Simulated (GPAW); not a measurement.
The system is TlBi2.

```xyz
3
Lattice="5.7087 0.0000 0.0000 -2.8543 4.9438 0.0000 0.0000 0.0000 3.3938" Properties=species:S:1:pos:R:3 pbc="T T T"
Bi    0.0000    3.2959    1.6969
Bi    2.8543    1.6479    1.6969
Tl    0.0000    0.0000    0.0000
```

The cell is a database's computed one.

* Program: GPAW 26.7.0
* Task: relaxation of cell and atoms
* Functional: r2SCAN
* Potentials or basis: GPAW PAW data sets (gpaw-data 1.2.1)
* Cutoff: 600 eV
* Basis: pw
* k mesh: 4 × 4 × 5
* Occupations: fermi-dirac, width 0.05 eV
* Spin: no spin polarisation

At the start: pressure 0.5 GPa; volume 31.93 Å³/atom.

Question: How do energy, volume and symmetry change on relaxing?

Answer: Over 7 steps the energy falls by 26.6 meV/atom and the volume is 32.31 Å³/atom (+1.2 %); space group P6/mmm (No. 191, to 0.05 Å).

The path:
| step | energy change (eV) | largest force (eV/Å) | pressure (GPa) | volume (Å³) |
| --- | --- | --- | --- | --- |
| 1 | 0.0000 | 0.0000 | 0.54 | 95.78 |
| 2 | -0.0128 | 0.0000 | 0.42 | 95.93 |
| 3 | -0.0768 | 0.0000 | -0.17 | 97.50 |
| 4 | -0.0795 | 0.0000 | -0.15 | 97.26 |
| 5 | -0.0797 | 0.0000 | -0.13 | 97.18 |
| 6 | -0.0797 | 0.0000 | -0.09 | 97.10 |
| 7 | -0.0798 | 0.0000 | -0.02 | 96.93 |

Final structure:
```yaml
crystal:
  lattice:
    - [5.61272, 0.00000, 0.00000]
    - [-2.80636, 4.86076, 0.00000]
    - [0.00000, 0.00000, 3.55294]
  atoms:
    - { symbol: Bi, position: [0.33333, 0.66667, 0.50000] }
    - { symbol: Bi, position: [0.66667, 0.33333, 0.50000] }
    - { symbol: Tl, position: [0.00000, 0.00000, 0.00000] }
```

Caveat: the k mesh is coarse (spacing up to 0.37 Å⁻¹), so the values aren't converged; the real-space grid changes only in steps as the cell moves; the PAW data sets were made with another functional, which shifts forces and pressure a little.

Timing: the r2SCAN cell relaxation behind this (3 atoms in its input) took 9.9 min on one thread of Arm Neoverse V2. The host was shared with other jobs, which can slow a run.
